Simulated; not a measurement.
# MgSe: rattling a relaxed structure

It was relaxed at this level from a cell as deposited in COD.

Method: DFT PBE, scalar-relativistic, plane waves, PAW. Cutoff 420 eV; k points 8×8×8 on the computed 2-atom cell (Γ-centred); Gaussian smearing, width 0.02 eV; no spin polarisation.

The cell below (2 atoms, space group Fm-3m (No. 225)) is relaxed within its symmetry.

```xyz
2
Lattice="0.0000 2.7545 2.7545 2.7545 0.0000 2.7545 2.7545 2.7545 0.0000" Properties=species:S:1:pos:R:3 pbc="T T T"
Mg    0.0000    0.0000    0.0000
Se    2.7545    2.7545    2.7545
```

For the test a repeat of it with 8 atoms (edges 3.90, 6.75, 6.75 Å) was strained at random (σ = 1.5 % a component), the atoms were moved at random (σ = 0.10 Å), and all was relaxed again on a coarse 4×2×2 mesh (in the run’s order of axes) with 0.10 eV smearing, with no symmetry imposed.

Problem. Is the structure stable against such a distortion?

Solution. It returns, within 1 meV/atom of the unmoved cell on that mesh and with the same symmetry when read at 0.1 Å (Cm at 0.01 Å, so small strains and shifts remain). So it is stable against the distortions that fit this cell and that this random move excites. Modes that don't fit the cell aren't tested. Another cell of MgSe relaxed alike, in P6_3mc (a Materials Project cell), lies 20 meV/atom lower, so this cell isn't the stable form at this level.

Wall-clock times, where recorded: PBE single point (8 atoms), 3 s; PBE cell relaxation (3 runs, 2 to 8 atoms), 3.2 to 23 s each. They ran on one thread of AMD EPYC 9B14 (Zen 4). Launch command: `dft run input.yaml --threads 1 --pin off --max-ram 2560MiB --backend cpu --events-out ev --progress --plain --runs-dir out`. The times give a sense of scale, and aren't a controlled comparison. The hosts were shared, and the program was a development build.
